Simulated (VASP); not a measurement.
# TaS2 (R3m) in VASP: further runs

Runs on TaS2. Level: PBE. Tasks: relaxation of cell and atoms.

All numbers are computed with VASP 6.6.1; they aren't measurements. Logs are shortened: lines on timing, memory, paths and dates and some standing lists are left out, and cuts for length are marked.

### Step 1. Starting point

It takes space group R3m (No. 160, trigonal). The conventional cell has a = 3.338 Å, b = 3.338 Å, c = 18.985 Å, α = 90.00°, β = 90.00°, γ = 120.00°. Around Ta (site symmetry 3m) lie 6 S at 2.47 Å. S (site symmetry 3m) has 3 Ta at 2.47 Å as nearest neighbours. S (site symmetry 3m) is surrounded by 3 Ta at 2.47 Å.

Measurements of this composition are mostly on another form, of space group No. 194.

### Step 2. Relaxation of cell and atoms, PBE

Contents of INCAR:

```
PREC     = Accurate       # precision mode
ENCUT    = 600            # plane-wave cutoff, eV
EDIFF    = 1E-6           # SCF threshold, eV
ISMEAR   = 1              # smearing method
SIGMA    = 0.1            # smearing width, eV
LREAL    = F              # projectors in reciprocal space
LASPH    = T              # aspherical terms in the spheres
NELM     = 80             # most SCF steps
ALGO     = Normal         # electronic algorithm
ISIF     = 3              # what is computed and relaxed
LWAVE    = F              # write WAVECAR
LCHARG   = F              # write CHGCAR
GGA      = PE             # functional
IBRION   = 2              # ionic algorithm
NSW      = 90             # ionic steps
EDIFFG   = -0.01          # ionic threshold
```

Contents of KPOINTS:

```
Automatic mesh
0
Gamma
  15 15 13
```

Contents of POSCAR:

```
TaS2
1.0
    1.6688130158      0.9634896439      6.3284135830
   -1.6688130158      0.9634896439      6.3284135830
    0.0000000000     -1.9269792878      6.3284135830
Ta S
1 2
Direct
    0.8332510100      0.8332510100      0.8332510100
    0.4181949200      0.4181949200      0.4181949200
    0.5815540700      0.5815540700      0.5815540700
```

Potentials or basis: VASP PAW PBE potentials, release 64 (Ta_pv, S).

Command:

```console
$ cat potpaw_PBE.64/Ta_pv/POTCAR potpaw_PBE.64/S/POTCAR > POTCAR
$ mpirun -np 1 vasp_std > vasp.out
```

OUTCAR:

```text
PREC = Accurate
   ENCUT = 600
   EDIFF = 1E-6
   ISMEAR = 1
   LREAL = F
   LASPH = T
   NELM = 80
   ISIF = 3
   GGA = PE
   IBRION = 2
   NSW = 90
   EDIFFG = -0.01

 ion  position               nearest neighbor table
   1  0.833  0.833  0.833-   3 2.47   3 2.47   3 2.47   2 2.47   2 2.47   2 2.47
   2  0.418  0.418  0.418-   1 2.47   1 2.47   1 2.47
   3  0.582  0.582  0.582-   1 2.47   1 2.47   1 2.47

  LATTYP: Found a trigonal (rhomboedric) cell.
 ALAT       =     6.6152904436
 COS(alpha) =     0.8727237066

  Lattice vectors:

 A1 = (   1.6688130158,   0.9634896439,   6.3284135830)
 A2 = (  -1.6688130158,   0.9634896439,   6.3284135830)
 A3 = (   0.0000000000,  -1.9269792878,   6.3284135830)

Analysis of symmetry for initial positions (statically):
=====================================================================
 Subroutine PRICEL returns:
 Original cell was already a primitive cell.

 Routine SETGRP: Setting up the symmetry group for a
 trigonal (rhombohedral) supercell.

 Subroutine GETGRP returns: Found  6 space group operations
 (whereof  6 operations were pure point group operations)
 out of a pool of 12 trial point group operations.

The static configuration has the point symmetry C_3v.

Analysis of symmetry for dynamics (positions and initial velocities):
=====================================================================
 Subroutine PRICEL returns:
 Original cell was already a primitive cell.

 Routine SETGRP: Setting up the symmetry group for a
 trigonal (rhombohedral) supercell.

 Subroutine GETGRP returns: Found  6 space group operations
 (whereof  6 operations were pure point group operations)
 out of a pool of 12 trial point group operations.

The dynamic configuration has the point symmetry C_3v.

 Subroutine INISYM returns: Found  6 space group operations
 (whereof  6 operations are pure point group operations),
 and found     1 'primitive' translations

----------------------------------------------------------------------------------------

                                     Primitive cell

  volume of cell :      61.0521

  direct lattice vectors                    reciprocal lattice vectors
     1.668813016  0.963489644  6.328413583     0.299614154  0.172982312  0.052672495
    -1.668813016  0.963489644  6.328413583    -0.299614154  0.172982312  0.052672495
     0.000000000 -1.926979288  6.328413583     0.000000000 -0.345964625  0.052672495

  length of vectors
     6.615290444  6.615290444  6.615290444     0.349951302  0.349951302  0.349951302

  position of ions in fractional coordinates (direct lattice)
[... 108 lines left out ...]
   NFREE  =      1    steps in history (QN), initial steepest desc. (CG)
   ISIF   =      3    stress and relaxation
   ISYM   =      2    0-nonsym 1-usesym 2-fastsym
   POTIM  = 0.5000    time-step for ionic-motion
   TEBEG  =    0.0;   TEEND  =   0.0 temperature during run
   PSTRESS=    0.0 pullay stress
   NELECT =      23.0000    total number of electrons
   NUPDOWN=      -1.0000    fix difference up-down
   EMIN   =  10.00;   EMAX   =-10.00  energy-range for DOS
   EFERMI =   0.00;   METHOD = LEGACY
   ISMEAR =     1;   SIGMA  =   0.10  broadening in eV -4-tet -1-fermi 0-gaus
   EFERMI_NEDOS =   21; number of points for ismear=-14 and -15
   IALGO  =     38    algorithm
   IMIX   =      4    mixing-type and parameters
     AMIX     =   0.40;   BMIX     =  1.00
     AMIX_MAG =   1.60;   BMIX_MAG =  1.00
  volume/ion in A,a.u.               =      20.35       137.33
  Fermi-wavevector in a.u.,A,eV,Ry     =   1.182362  2.234340 19.020674  1.397980
  Thomas-Fermi vector in A             =   2.318618
   LORBIT       =      0    0 simple, 1 ext, 2 COOP (PROOUT), +10 PAW based schemes
   GGA     = PE    functional components
   LHFCALC =     F    Hartree Fock is set to
   AEXX    =    0.0000 exact exchange contribution
   IVDW    =     0    specifies the selected vdW correction
   LEPSILON=     F    determine dielectric tensor
   LRPA    =     F    only Hartree local field effects (RPA)
 conjugate gradient relaxation of ions
 non-spin polarized calculation
 Methfessel and Paxton  Order N= 1 SIGMA  =   0.10
  energy-cutoff  :      600.00
  volume of cell :       61.05
 maximum number of plane-waves:      2079
 NGX is ok and might be reduce to    54
   NGX = 27   NGY = 27   NGZ = 27

--------------------------------------- Ionic step        1  -------------------------------------------

 number of electron      23.0000000 magnetization

 Free energy of the ion-electron system (eV)
  ---------------------------------------------------
  ext. energy  EPLUGINS =         0.00000000
  ---------------------------------------------------
  free energy    TOTEN  =       -23.21047786 eV

  energy without entropy =      -23.21044959  energy(sigma->0) =      -23.21046844

------------------------ aborting loop because EDIFF is reached ----------------------------------------

  FORCE on cell =-STRESS in cart. coord.  units (eV):
  Direction    XX          YY          ZZ          XY          YZ          ZX
  --------------------------------------------------------------------------------------
  -------------------------------------------------------------------------------------
  Total        0.3111397      0.3111397      0.9870608      0.0000000     -0.0000000      0.0000000
  in kB        8.1651686      8.1651686     25.9032132      0.0000000     -0.0000000      0.0000000
  external PRESSURE =      14.0778501 kB  Pullay stress =       0.0000000 kB
[... 965 lines left out ...]
      4      -9.9788      2.00000
      5      -8.6398      2.00000
      6      -1.6373      2.00000
      7       0.1635      2.00000
      8       1.2032      2.00000
      9       1.5426      2.00000
     10       1.6416      2.00000
     11       2.8518      2.00000
     12       4.1167     -0.00000
     13       6.4338      0.00000
     14       6.7869      0.00000
     15       7.0130      0.00000

 [... further k-points ...]

[... ionic steps 4 to 13 ...]

--------------------------------------- Ionic step       14  -------------------------------------------

 number of electron      23.0000001 magnetization

------------------------ aborting loop because EDIFF is reached ----------------------------------------
[... 69 lines left out ...]
--------------------------------------- Ionic step       16  -------------------------------------------

 number of electron      23.0000001 magnetization

 Free energy of the ion-electron system (eV)
  ---------------------------------------------------
  ext. energy  EPLUGINS =         0.00000000
  ---------------------------------------------------
  free energy    TOTEN  =       -23.22585138 eV

  energy without entropy =      -23.22595180  energy(sigma->0) =      -23.22588485

 E-fermi :   3.0886     XC(G=0):  -9.3591

 val. band max:        3.0879930824   @ k =   0.4667   0.2667  -0.0000
 cond. band min:       3.0905720754   @ k =  -0.2667   0.2667   0.1538
 fundamental gap:      0.0025789930
 Fermi energy:         3.0886161484
[... 462 lines left out ...]
  FREE ENERGIE OF THE ION-ELECTRON SYSTEM (eV)
  ---------------------------------------------------
  free  energy   TOTEN  =       -23.2258513822 eV

  energy  without entropy=      -23.2259517975  energy(sigma->0) =      -23.22588485

 reached required accuracy - stopping structural energy minimisation
```

CONTCAR:

```text
TaS2
   1.00000000000000
     1.6701968994527503    0.9642886294994435    7.0753842245702625
    -1.6701968994527503    0.9642886294994435    7.0753842245702625
    -0.0000000000000000   -1.9285772589988870    7.0753842245702625
  Ta              S
     1     2
Direct
     0.8332304307080387    0.8332304307080387    0.8332304307080387
     0.4262481224949352    0.4262481224949352    0.4262481224949352
     0.5735214467970247    0.5735214467970247    0.5735214467970247

  0.00000000E+00  0.00000000E+00  0.00000000E+00
  0.00000000E+00  0.00000000E+00  0.00000000E+00
  0.00000000E+00  0.00000000E+00  0.00000000E+00
```

Run time: 3.1 h. Hardware: 1 thread of Intel Xeon 6975P-C (Granite Rapids), shared host; peak memory 1.2 GiB.

Results:

```yaml
Free_energy: -23.2259 eV
Relaxed_volume: 22.79 Å³/atom
Relaxed_cell: a = 7.334 Å, b = 7.334 Å, c = 7.334 Å, α = 26.33°, β = 26.33°, γ = 26.33°
Space_group_after_relaxing_to_0.05_Å: R3m (No. 160)
Energy_gained_by_relaxing: 5.1 meV/atom
Ionic_steps: 16
Pressure_after_relaxing: 0.0 GPa
Largest_force_after_relaxing: 0.005 eV/Å
Band_gap_on_the_k_mesh: none (metal or under the smearing width)
```

Forces on the atoms (eV/Å):
```
Ta   0.000  0.000 -0.004
S    0.000  0.000 -0.001
S    0.000  0.000  0.005
```

The path:
| step | energy change (eV) | largest force (eV/Å) | pressure (GPa) | volume (Å³) |
| --- | --- | --- | --- | --- |
| 1 | 0.0000 | 0.1916 | 1.41 | 61.05 |
| 2 | 0.0071 | 0.4748 | -2.43 | 62.64 |
| 3 | -0.0041 | 0.0670 | -0.10 | 61.65 |
| 4 | -0.0051 | 0.0828 | 0.08 | 61.64 |
| 5 | -0.0055 | 0.1014 | 0.29 | 61.64 |
| 6 | -0.0062 | 0.0968 | 0.29 | 61.77 |
| 7 | -0.0080 | 0.0866 | 0.24 | 62.15 |
| 8 | -0.0109 | 0.0660 | 0.17 | 62.93 |
| 9 | -0.0144 | 0.0257 | 0.15 | 64.49 |
| 10 | -0.0138 | 0.1969 | 0.40 | 67.62 |
| 11 | -0.0146 | 0.1309 | 0.12 | 68.01 |
| 12 | -0.0149 | 0.0433 | -0.24 | 68.54 |
| 13 | -0.0151 | 0.0362 | -0.15 | 68.48 |
| 14 | -0.0154 | 0.0260 | 0.06 | 68.34 |
| 15 | -0.0154 | 0.0107 | 0.01 | 68.36 |
| 16 | -0.0154 | 0.0050 | -0.01 | 68.37 |

Final structure:
```yaml
crystal:
  lattice:
    - [1.67020, 0.96429, 7.07538]
    - [-1.67020, 0.96429, 7.07538]
    - [0.00000, -1.92858, 7.07538]
  atoms:
    - { symbol: Ta, position: [0.83323, 0.83323, 0.83323] }
    - { symbol: S, position: [0.42625, 0.42625, 0.42625] }
    - { symbol: S, position: [0.57352, 0.57352, 0.57352] }
```

The run has no spin-orbit coupling, so splittings on Ta are missing.

(Part 1 of 2 ends here.)
